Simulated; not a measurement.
**Computed properties of GdCo$_{5}$**

```
Gd Co
1.0
     4.96300    0.00000    0.00000
    -2.48150    4.29808    0.00000
     0.00000    0.00000    3.97300
Gd Co
1 5
Cartesian
  0.0000 0.0000 0.0000
  2.4815 0.0000 1.9865
  1.2407 2.1490 1.9865
  -1.2407 2.1490 1.9865
  0.0000 2.8654 0.0000
  2.4815 1.4327 0.0000
```

Atom numbers follow the list: Gd1, Co2, Co3, Co4, Co5, Co6.

The cell is COD entry 1540134, as deposited and not checked against the literature; nothing was relaxed.

Where the f shell is localised, expect the real compound to differ from this run without U.

The magnetic state is the one reached from the start moments; no search over orders was made, so it needn't be the ground state.

Spin–orbit coupling is left out, though it moves levels of the heavy atoms by tenths of an eV or more.

Methods: DFT, PBE, all-electron LAPW, scalar-relativistic; DFT, PBE, PAW with the program's default frozen-core files, scalar-relativistic.

For LAPW: a Γ-centred 7×7×7 k mesh, Fermi–Dirac smearing of 0.08 eV, basis error target 1 meV/atom, spin-polarised from start moments Gd1 7, Co2 2, Co3 2, Co4 2, Co5 2, Co6 2 μB. PAW takes a cutoff of 420 eV at this cell. The runs share mesh, smearing and spin set-up. Values come from LAPW unless marked.

```
Band gap                                                                                                               : none: bands cross the Fermi level, a metal
Bader charges (from the PAW run)                                                                                       : Gd1 +1.40, Co2 -0.28, Co5 -0.28 e
Stress xx, yy, zz (compression positive)                                                                               : -1.70, -1.70, -2.71 GPa
Löwdin charges (with 0.98 e of the cell spilling out of the atomic basis, so their sizes and signs hang on that basis) : Gd1 -0.41, Co2 0.27, Co5 0.30 e
Density of states at the Fermi level (0.2 eV bin)                                                                      : 9.01 states/eV per cell
Pressure at this cell                                                                                                  : -2.04 GPa
Volume per atom                                                                                                        : 14.12 Å³
```

Question: Give the computed value. Moment of the cell.

Answer: -0.21 μB.

Question: Moments in the spheres: what does the calculation give?

Answer: Gd1 7.15, Co2 -1.61, Co5 -1.58 μB.

Time and hardware: of two timed runs behind this (inputs of 6 atoms), the shorter took 76 s of wall time and the longer 4.4 min, on 2 threads (processor not recorded). The program was a development build.
